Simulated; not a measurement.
## MnAs: experiment and calculation

**Measured values to compare with.**

“Tunable Second-Order Structural Transition in As-Deficient MnAs”, 2024, arxiv:2408.07781 reports, for a bulk crystal of MnAs at 297 K: lattice constant a 3.7172 ± 0.0003 Å.

From “Local Symmetry Deviation from the Average Structure of MnAs Revealed by Pair Distribution Function”, 2024, pmc:11337163, for a powder of MnAs at 298 K: lattice constant c 5.70548 ± 0.00002 Å.

How close the calculation comes is told at the end.

All numbers below come from an electronic-structure code, DFT PBE, scalar-relativistic, plane waves, PAW.

Settings: cutoff 420 eV, Γ-centred mesh 12×12×8 on the computed 4-atom cell, Gaussian smearing of 0.10 eV; collinear spin from starting moments 3.1 3.1 -0.1 -0.1 μB.

Relaxed structure:

Space group P6_3/mmc (No. 194). a = 3.656 Å, b = 3.656 Å, c = 5.502 Å, α = 90.00°, β = 90.00°, γ = 120.00°
```csv
atom,site,symmetry,x,y,z
Mn,2a,-3m.,0.0000,0.0000,0.5000
As,2d,-6m2,0.3333,0.6667,0.7500
```

- Space group: P6_3/mmc (No. 194)
- Volume per atom: 15.93 Å³
- Formation energy from the elements' standard states (uncorrected): -0.213 eV/atom
- Kohn–Sham band gap: none (metal)
- Density of states at the Fermi level: 2.8 states/eV per cell
- Orbital (Löwdin) character within 0.5 eV of the Fermi level: Mn 3d 75 %, As 4p 17 %
- Bulk modulus: 69 GPa
- Its pressure derivative: 6.1
- Bader charge by site (e): Mn (2 in the cell) 0.65, As (2 in the cell) -0.65
- Total moment: 5.69 μB per cell
- Moment by site (μB): Mn1 2.85, Mn2 2.85, As3 -0.11, As4 -0.11

A measured lattice constant a of MnAs is 3.7172 Å (297 K; “Tunable Second-Order Structural Transition in As-Deficient MnAs”, 2024, arxiv:2408.07781); the calculated 3.656 Å falls short of it by 1.6 %. Measured lattice constant c of MnAs: 5.70548 Å (298 K; powder; “Local Symmetry Deviation from the Average Structure of MnAs Revealed by Pair Distribution Function”, 2024, pmc:11337163). This calculation gives 5.502 Å (-3.6 %). The calculation is for 0 K without zero-point motion.

The cell was reached from a generator's guess, though it ends in a space group that the part of the Crystallography Open Database at hand lists for this formula. Löwdin shares on free-atom orbitals overweight diffuse shells.

Cost: 3 of the runs behind this (inputs of 4 atoms) took 22 to 46 s of wall time each, on one thread of AMD EPYC 9R45 (Zen 5). Launch command: `dft run input.yaml --threads 1 --pin off --max-ram 2560MiB --backend cpu --events-out ev --progress --plain --runs-dir out`. The hosts were shared, and the program was a development build.
